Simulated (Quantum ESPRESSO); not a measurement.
**TaRu in Quantum ESPRESSO: the effect of strain**

Crystal: TaRu.

```
Ta Ru
1.0
     3.18700    0.00000    0.00000
     0.00000    3.18700    0.00000
     0.00000    0.00000    3.05952
Ta Ru
1 1
Cartesian
  1.5935 1.5935 1.5298
  0.0000 0.0000 0.0000
```

Alike in all runs:

```yaml
Program: Quantum ESPRESSO 7.5
Task: relaxation of the atoms
Functional: PBEsol
Potentials_or_basis: GBRV 1.5 PBEsol
Cutoff: 762 eV
Density_cutoff: 6095 eV
k_mesh: 8 × 8 × 8
Occupations: fermi-dirac, width 0.05 eV
Spin: no spin polarisation
Kind_of_strain: uniaxial_z
Mixing_beta: 0.5
Most_SCF_iterations: 120
SCF_threshold: 4e-10 Ry
Most_ionic_steps: 40
Forc_conv_thr: 0.0004 Ry/bohr
Etot_conv_thr: 1e-05 Ry
```

Each run relaxes the cell or the atoms first.

**Question.** One run gave: pressure -13.2 GPa. Which strain did it use?
A. -0.04
B. -0.01
C. 0
D. 0.01
E. -0.02

**Answer.** D.

| strain | pressure (GPa) |
| --- | --- |
| -0.04 | -1.0 |
| -0.02 | -6.3 |
| -0.01 | -8.7 |
| 0 | -11.0 |
| 0.01 | -13.2 |
| 0.02 | -15.3 |
| 0.04 | -19.2 |

Caveats: the relaxation stopped at its first step, so nothing moved.

Timing: 7 timed runs behind this (PBEsol relaxation; inputs of 2 atoms) took 14 to 23 s of wall time each (median 21 s), on 2 MPI ranks of Arm Neoverse V2. Launch command: `OMP_NUM_THREADS=1 mpirun -n 2 pw.x -nk 2 -in pw.in > pw.out`. The hosts were shared with other jobs.
